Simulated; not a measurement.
# O: the effect of functional

O:

```
O
1.0
     2.85140   -1.66242    0.00000
     2.85140    1.66242    0.00000
    -2.39449    0.00000    3.64705
O
2
Direct
  0.97455 0.97455 0.84443
  0.02545 0.02545 0.15557
```

Alike in all runs:

| Quantity | Value |
| --- | --- |
| Program | unnamed code |
| Task | band structure |
| Potentials or basis | all-electron LAPW, scalar-relativistic |
| Basis error allowed | 0.001 eV/atom |
| k mesh | 10 × 10 × 7 |
| Occupations | fermi-dirac, width 0.05 eV |
| Spin | no spin polarisation |

Problem. One run gave: pressure -4.8 GPa; largest force 1.06 eV/Å. Which functional did it use?
A. LDA
B. r2SCAN
C. PBEsol

Solution. B.

```tsv
functional	cutoff	pressure (GPa)	largest force (eV/Å)
PBEsol	871 eV (chosen from the basis error)	-3.6	0.79
LDA	874 eV (chosen from the basis error)	-6.2	1.29
r2SCAN	871 eV (chosen from the basis error)	-4.8	1.06
```

Caveats: spin is off for a triplet molecule; forces of over 1 eV/Å show positions far from the minimum, so gaps and moduli don't describe the material at rest (some runs).

Wall times with 2 atoms in the input: LDA band structure, 74 s; PBEsol band structure, 76 s; r2SCAN band structure, 83 s. They ran on one thread of Arm Neoverse V2. The times give a sense of scale, and aren't a controlled comparison. The hosts were shared, and the program was a development build.
